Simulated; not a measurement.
## PdRh: the effect of functional

Crystal: PdRh.

```
Pd Rh
1.0
     1.38835    0.80156    4.52502
    -1.38835    0.80156    4.52502
     0.00000   -1.60313    4.52502
Pd Rh
1 1
Direct
  0.00000 0.00000 0.00000
  0.50000 0.50000 0.50000
```

The cell comes from a database or a generator and needn't be the stable form of this composition.

The cell isn't the ideal one: volume scaled by 1.02.

Alike in all runs:

```yaml
Program: an electronic-structure code
Task: single point
Potentials_or_basis: built-in PAW
k_mesh: 11 × 11 × 11
Occupations: fermi-dirac, width 0.05 eV
Spin: no spin polarisation
```

| functional | cutoff | pressure (GPa) |
| --- | --- | --- |
| LDA | 420 eV (not typed: the program's choice for these potentials) | ? |
| PBEsol | 420 eV (not typed: the program's choice for these potentials) | -15.1 |
| r2SCAN | 500 eV (not typed: the program's choice for these potentials) | -11.0 |

Q: What does the run with functional LDA give?

A: Pressure -20.5 GPa.

Caveats: the PAW data sets come from PBE, with cores solved anew for the run's functional, which leaves a small shift of forces and pressure.

Runs at the PBE level aren't shown here.

Wall times with 2 atoms in the input: PBEsol single point, 5 s; LDA single point, 6 s; r2SCAN single point, 10 s. They ran on one thread of Intel Xeon at 2.3 GHz. Each time covers all that its run computed. The hosts were shared with other jobs. The program was a development build.
